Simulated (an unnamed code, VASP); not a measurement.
## MgS: VASP beside the unnamed code

```
Mg S
1.0
     4.05466    0.00000    0.00000
    -2.02733    3.51144    0.00000
     0.00000    0.00000    6.49076
Mg S
2 2
Direct
  0.66667 0.33333 0.49702
  0.33333 0.66667 0.99702
  0.33333 0.66667 0.37798
  0.66667 0.33333 0.87798
```

The cell comes from a database or a generator and needn't be the stable form of this composition.

Alike in both runs: functional PBE; k mesh 6 × 6 × 4; occupations gaussian, width 0.02 eV; no spin polarisation.

The unnamed code relaxed the structure, and its values are those at the end. VASP's run is a single point on that final structure, the one shown.

```csv
,VASP,unnamed code
version,VASP 6.6.1,unnamed code
potentials or method,"VASP PAW PBE potentials, release 64 (Mg, S)","scalar-relativistic, plane waves, PAW"
plane-wave cutoff (eV),520,420
valence electrons in the cell,16,32
```

```tsv
	VASP	unnamed code	unnamed code less VASP
gap on the k mesh at the Fermi level (eV)	3.37	3.38	+0.008
least direct gap on the mesh (eV)	3.37	3.38	+0.008
pressure (GPa)	-0.1	0.0	+0.15
```

The two sets of potentials don't hold the same shells in valence.

As with any semilocal functional, this PBE gap is likely too small.

Time and hardware:

|  | VASP | unnamed code |
| --- | --- | --- |
| wall time | not given | 13 s |
| run on | 1 core | 1 thread |
| processor | AMD EPYC 7R13 (Zen 3) | Arm Neoverse V2 |
| launch command | `mpirun -np 1 vasp_std > vasp.out` | `dft run input.yaml --threads 1 --pin off --max-ram 2560MiB --backend cpu --events-out ev --progress --plain --runs-dir out` |

Each time is that of a single run on a host shared with other jobs, which can slow it. The unnamed code's time covers its whole relaxation, of 5 steps. The unnamed code was a development build. These times show the scale of the cost.
